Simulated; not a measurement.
GaAs:

```
As Ga
1.0
    -2.47805    2.63170    1.48483
     2.47805   -2.63170    1.48483
     2.47805    2.63170   -1.48483
As Ga
1 1
Direct
  0.95242 0.95242 0.00000
  0.60206 0.10206 0.50000
```

Measurements of this composition are mostly on another form, of space group No. 216.

```yaml
Program: an electronic-structure code
Task: relaxation of cell and atoms
Functional: revPBE
Potentials_or_basis: built-in PAW
Cutoff: "420 eV (not typed: the program's choice for these potentials)"
k_mesh: 10 × 10 × 10
Occupations: fermi-dirac, width 0.05 eV
Spin: no spin polarisation
```

At the start: volume 19.37 Å³/atom.

Problem. How do energy, volume and symmetry change on relaxing?

Solution. It ends after 8 steps and the volume is 19.68 Å³/atom (+1.6 %); space group I-4m2 (No. 119, to 0.05 Å).

Step by step:
```
step  energy change (eV)  largest force (eV/Å)  volume (Å³)
   1              0.0000                0.0131        38.73
   2             -0.0043                0.0428        39.77
   3             -0.0078                0.0469        39.71
   4             -0.0121                0.0341        39.71
   5             -0.0157                0.0110        39.32
   6             -0.0160                0.0044        39.37
   7             -0.0161                0.0010        39.36
   8             -0.0162                0.0011        39.36
```

Final structure:
```yaml
crystal:
  lattice:
    - [-2.59172, 2.59173, 1.46511]
    - [2.59172, -2.59173, 1.46511]
    - [2.59172, 2.59173, -1.46511]
  atoms:
    - { symbol: As, position: [0.90190, 0.90190, 0.00000] }
    - { symbol: Ga, position: [0.65258, 0.15258, 0.50000] }
```

Caveat: the plane-wave basis is chosen anew once the cell has moved, so the energies of steps on either side of that aren't comparable; the PAW data sets come from PBE, with cores solved anew for the run's functional, which leaves a small shift of forces and pressure.

Timing: the revPBE cell relaxation behind this (2 atoms in its input) took 26 s (wall time) on 2 threads of Intel Xeon 6975P-C (Granite Rapids), with a peak memory of 0.5 GiB. The command was `dft run input.yaml --threads 2 --pin off --max-ram 5632MiB --backend cpu --events-out ev --progress --plain --runs-dir out`. The host was shared with other jobs. The program was a development build.
